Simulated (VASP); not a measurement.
Set up this calculation in VASP 6.6.1, as the native input.

| Item | Value |
| --- | --- |
| Task | single point |
| Functional | PBE |
| Potentials or basis | VASP PAW PBE potentials, release 64 (Cu, O) |
| Cutoff | 520 eV |
| k mesh | 10 × 10 × 5 |
| Occupations | gaussian, width 0.022 eV |
| Spin | no spin polarisation |
| Further INCAR settings | ALGO = Normal; EDIFF = 1e-07; NBANDS = 25 |

The structure of CuO (Tenorite) lies in POSCAR:

```
CuO
1.0
    2.3418500000     -1.7113000000      0.0000000000
    2.3418500000      1.7113000000      0.0000000000
   -0.8500274268      0.0000000000      5.0578693947
Cu O
2 2
Direct
    0.5000000000      0.0000000000      0.5000000000
    0.0000000000      0.5000000000      0.0000000000
    0.4184000000      0.5816000000      0.7500000000
    0.5816000000      0.4184000000      0.2500000000
```

These files were run (other wordings do the same):

INCAR

```
SYSTEM = CuO
PREC = Accurate ; ENCUT = 520
EDIFF = 1E-7 ; ISMEAR = 0
SIGMA = 0.022 ; LREAL = .False.
LASPH = .True. ; NELM = 100
ALGO = Normal ; ISIF = 2
LWAVE = .False. ; LCHARG = .False.
GGA = PE ; NBANDS = 25
```

KPOINTS

```
Automatic mesh
0
Gamma
  10 10 5
  0 0 0
```

Potentials or basis: VASP PAW PBE potentials, release 64 (Cu, O).

The run is started by

```console
$ cat potpaw_PBE.64/Cu/POTCAR potpaw_PBE.64/O/POTCAR > POTCAR
$ mpirun -np 1 vasp_std > vasp.out
```

Results of the run:

```yaml
Pressure: 6.3 GPa
Largest_force: 0.218 eV/Å
Band_gap_on_the_k_mesh: none (metal or under the smearing width)
```

Caveat: the run has no spin polarisation; semilocal functionals often make such compounds metallic where correlation or magnetic order opens a gap, which also shifts bond lengths.

Wall time 97 s on 1 thread of AMD EPYC 9R14 (Zen 4), on a shared host, peak memory 0.21 GiB.
